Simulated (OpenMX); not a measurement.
**TiSe2 under changes of volume**

One of the cells (21.671 Å³/atom); the others are scaled copies at fixed shape and fractional positions:

```
Se Ti
1.0
     3.53600    0.00000    0.00000
    -1.76800    3.06227    0.00000
     0.00000    0.00000    6.00400
Se Ti
2 1
Cartesian
  1.7680 1.0208 4.4718
  0.0000 2.0415 1.5322
  0.0000 0.0000 0.0000
```

* Program: OpenMX 3.8.5
* Functional: LDA
* Potentials or basis: OpenMX 2013 LDA set, Se7.0-s3p2d2, Ti7.0-s3p2d2, fixed grid of 36 × 36 × 72 points
* k mesh: 9 × 9 × 5
* Occupations: fermi-dirac, width 0.05 eV
* Spin: no spin polarisation

```csv
volume (Å³/atom),energy over the lowest point (meV/atom),largest force (eV/Å)
20.371,0.00,0.542
20.804,3.62,0.305
21.237,12.13,0.084
21.671,?,?
22.104,41.81,0.314
22.538,62.05,0.493
22.971,85.37,0.660
```

Q: What does the run at 21.671 Å³/atom give?

A: Energy over the lowest point 25.01 meV/atom; largest force 0.124 eV/Å.

Worked out: A Birch-Murnaghan fit of order 3 (a polynomial in V^(-2/3)) to the other rows has its minimum at 20.29 Å³/atom, just outside them, with B0 = V·E''(V) = 97 GPa and B' = 4.4 at fixed shape and positions, which overstates the stiffness. It gives 25.04 meV/atom at 21.671 Å³/atom, against the run's 25.01.

Energies are extrapolated to zero smearing.

Caveats: the basis of atomic orbitals isn't converged, which shifts pressures, moduli and gaps.

Cost: 7 timed runs behind this (LDA single point; inputs of 3 atoms) took 1.7 to 2 min of wall time each (median 1.8 min), on one thread of Arm Neoverse V1. Launch command: `openmx TiSe2.dat -nt 1 > TiSe2.std`. The hosts were shared with other jobs.
